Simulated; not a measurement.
CdI2 under changes of volume

One of the cells (35.663 Å³/atom); the others are scaled copies at fixed shape and fractional positions:

```
CELL_PARAMETERS angstrom
4.24400 0.00000 0.00000
-2.12200 3.67541 0.00000
0.00000 0.00000 6.85900
ATOMIC_POSITIONS crystal
I 0.66667 0.33333 0.75080
I 0.33333 0.66667 0.24920
Cd 0.00000 0.00000 0.00000
```

- Program: an electronic-structure code
- Functional: PBE
- Potentials or basis: built-in PAW
- Cutoff: 420 eV (not typed: the program's choice for these potentials)
- k mesh: 7 × 7 × 4
- Occupations: fermi-dirac, width 0.05 eV
- Spin: no spin polarisation

| volume (Å³/atom) | energy over the lowest point (meV/atom) | pressure (GPa) | gap on the mesh (eV) | largest force (eV/Å) |
| --- | --- | --- | --- | --- |
| 33.523 | 53.07 | 4.6 | 2.47 | 0.507 |
| 34.237 | 35.06 | 3.6 | 2.45 | 0.368 |
| 34.950 | ? | ? | ? | ? |
| 35.663 | 11.26 | 1.9 | 2.42 | 0.122 |
| 36.377 | 4.61 | 1.1 | 2.40 | 0.015 |
| 37.090 | 0.96 | 0.5 | 2.36 | 0.084 |
| 37.803 | 0.00 | -0.1 | 2.30 | 0.175 |

Question: What does the run at 34.950 Å³/atom give?

Answer: Energy over the lowest point 21.27 meV/atom; pressure 2.7 GPa; gap on the mesh 2.44 eV; largest force 0.240 eV/Å.

Worked out: A Birch-Murnaghan fit of order 3 (a polynomial in V^(-2/3)) to the other rows has its minimum at 37.72 Å³/atom with B0 = V·E''(V) = 29 GPa and B' = 4.9 at fixed shape and positions, which overstates the stiffness. It gives 21.28 meV/atom at 34.950 Å³/atom, against the run's 21.27, and -dE/dV = 2.7 GPa, against 2.7. A parabola through the other rows of the gap, of slope -0.881 eV per unit of ln V there, gives 2.45 eV, against the run's 2.44.

Energies are extrapolated to zero smearing.

Caveats: odd divisions of the mesh miss points on the zone boundary, where band edges often lie, so the gap on the mesh can be too wide; spin-orbit coupling is left out, which moves the levels of the heavy elements; this functional lacks dispersion, which binds the layers, so the pressure and a relaxed spacing across them are unreliable.

A mesh can miss the band edges.

Time and hardware: 7 timed runs behind this (PBE single point; inputs of 3 atoms) took 2.6 to 3.6 s of wall time each (median 2.7 s), on 2 threads of Arm Neoverse V1. Launch command: `dft run input.yaml --threads 2 --pin off --max-ram 5120MiB --backend cpu --events-out ev --progress --plain --runs-dir out`. The hosts were shared with other jobs. The program was a development build.
